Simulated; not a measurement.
**Straining Ti₂Ga**

Level of theory: DFT PBEsol, scalar-relativistic, plane waves, PAW. (420 eV cutoff, 12×12×8 k-mesh, Gaussian smearing of 0.10 eV, no spin polarisation)

Starting point, cell and atoms relaxed:

```
Ti Ga
1.0
     4.47482    0.00000    0.00000
    -2.23741    3.87530    0.00000
     0.00000    0.00000    5.38638
Ti Ga
4 2
Direct
  0.33333 0.66667 0.75000
  0.66667 0.33333 0.25000
  0.00000 0.00000 0.00000
  0.00000 0.00000 0.50000
  0.33333 0.66667 0.25000
  0.66667 0.33333 0.75000
```

Deformation: biaxial strain in the a-b plane, with the length and tilt of c and the atoms relaxed, all within the symmetry that the strain leaves. Energies are extrapolated to zero smearing.

| strain (%) | ΔE (meV/atom) | a (Å) | b (Å) | c (Å) |
| --- | --- | --- | --- | --- |
| -6.0 | 127.0 | 4.206 | 4.206 | 5.587 |
| -4.0 | 53.2 | 4.296 | 4.296 | 5.513 |
| -2.0 | 12.3 | 4.385 | 4.385 | 5.446 |
| +0.0 | 0.0 | 4.475 | 4.475 | 5.386 |
| +2.0 | 11.6 | 4.564 | 4.564 | 5.330 |
| +4.0 | 43.1 | 4.654 | 4.654 | 5.283 |
| +6.0 | 92.3 | 4.743 | 4.743 | 5.247 |

Task: What stiffness (1/V) d²E/dε² at zero strain does a cubic fit over all points give?

Result: A cubic fit gives (1/V) d²E/dε² = 628 GPa at zero strain (twice the biaxial modulus).

Task: How does the free axis c answer a small strain?

Result: Between the innermost points its strain is -0.54 times the applied one.

Wall time of the runs with 6 atoms in the input, where recorded: PBEsol single point, 14 s on one thread of Intel Xeon Platinum 8488C (Sapphire Rapids); PBEsol cell relaxation (6 runs), 91 s to 2 min each on one thread of Arm Neoverse V1. Each time covers all that its run computed. The hosts were shared with other jobs. The program was a development build.
